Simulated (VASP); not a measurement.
ScF3:

```
CELL_PARAMETERS angstrom
4.01245 0.00000 0.00000
0.00000 4.01245 0.00000
0.00000 0.00000 4.01245
ATOMIC_POSITIONS crystal
Sc 0.00000 0.00000 0.00000
F 0.00000 0.00000 0.50000
F 0.00000 0.50000 0.00000
F 0.50000 0.00000 0.00000
```

| Item | Value |
| --- | --- |
| Program | VASP 6.6.1 |
| Task | relaxation of cell and atoms |
| Functional | RPBE |
| Dispersion | D3 |
| Potentials or basis | VASP PAW PBE potentials, release 64 (Sc_sv, F) |
| Cutoff | 600 eV |
| k mesh | 7 × 7 × 7 |
| Occupations | fermi-dirac, width 0.05 eV |
| Spin | no spin polarisation |

At the start: pressure 5.4 GPa; volume 16.15 Å³/atom.

**Question.** How do energy, volume and symmetry change on relaxing?

**Answer.** Over 3 steps the energy falls by 15.1 meV/atom and the volume is 17.09 Å³/atom (+5.8 %); space group Pm-3m (No. 221, to 0.05 Å).

The path:
```
step  energy change (eV)  largest force (eV/Å)  pressure (GPa)  volume (Å³)
   1              0.0000                0.0000            5.43        64.60
   2             -0.0522                0.0000           -1.73        69.85
   3             -0.0604                0.0000            0.01        68.35
```

Final structure:
```yaml
crystal:
  lattice:
    - [4.08871, 0.00000, 0.00000]
    - [0.00000, 4.08871, 0.00000]
    - [0.00000, 0.00000, 4.08871]
  atoms:
    - { symbol: Sc, position: [0.00000, 0.00000, 0.00000] }
    - { symbol: F, position: [0.00000, 0.00000, 0.50000] }
    - { symbol: F, position: [0.00000, 0.50000, 0.00000] }
    - { symbol: F, position: [0.50000, 0.00000, 0.00000] }
```

Caveat: the PAW data sets were made with another functional, which shifts forces and pressure a little.

Timing: the RPBE+D3 cell relaxation behind this (4 atoms in its input) took 45 s of wall time on one MPI rank of Intel Xeon Platinum 8488C (Sapphire Rapids). The command was `mpirun -np 1 vasp_std > vasp.out`. The host was shared with other jobs, which can slow a run.
